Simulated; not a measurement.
The system is ThCu2P2.

```
Th Cu P
1.0
     4.02800    0.00000    0.00000
    -2.01400    3.48835    0.00000
     0.00000    0.00000    6.46900
Th Cu P
1 2 2
Direct
  0.00000 0.00000 0.00000
  0.66667 0.33333 0.36300
  0.33333 0.66667 0.63700
  0.66667 0.33333 0.73550
  0.33333 0.66667 0.26450
```

```yaml
Program: an electronic-structure code
Task: single point
Functional: PBE
Potentials_or_basis: built-in PAW
Cutoff: "420 eV (not typed: the program's choice for these potentials)"
k_mesh: 8 × 8 × 4
Occupations: fermi-dirac, width 0.05 eV
Spin: no spin polarisation
```

On this cell: pressure 0.3 GPa; largest force 0.212 eV/Å; band gap on the k mesh 0.20 eV, indirect (least direct gap 0.60 eV).

The same run follows on a disturbed copy (atoms moved at random, drawn with an rms of 0.05 Å):

```xyz
5
Lattice="4.0280 0.0000 0.0000 -2.0140 3.4884 0.0000 0.0000 0.0000 6.4690" Properties=species:S:1:pos:R:3 pbc="T T T"
Th   -0.0208    0.0529   -0.0251
Cu    1.9746    1.1721    2.3591
Cu    0.0531    2.3033    4.1180
P     2.0420    1.1680    4.7843
P    -0.0059    2.3651    1.7449
```

Problem. What does the disturbed cell give?

Solution. The energy moves by +6.4 meV/atom; pressure 0.4 GPa; largest force 0.719 eV/Å; band gap on the k mesh 0.17 eV, indirect (least direct gap 0.59 eV).

Forces in eV/Å, atoms in the order of the input:
```
Th   0.239 -0.233  0.637
Cu   0.106  0.098 -0.046
Cu  -0.101  0.087  0.039
P   -0.117  0.122 -0.485
P   -0.127 -0.074 -0.145
```

Stress tensor (GPa, compression positive):
```
 0.44 -0.33  0.80
-0.33  0.11 -0.53
 0.80 -0.53  0.76
```

Caveats: spin-orbit coupling is left out, which moves the levels of the heavy elements.

A k mesh can miss the band edges.

Time and hardware: of two timed runs behind this (PBE single point; inputs of 5 atoms), the shorter took 3.5 s of wall time and the longer 22 s, on 2 threads of Arm Neoverse V2. Launch command: `dft run input.yaml --threads 2 --pin off --max-ram 5120MiB --backend cpu --events-out ev --progress --plain --runs-dir out`. The hosts were shared with other jobs. The program was a development build.
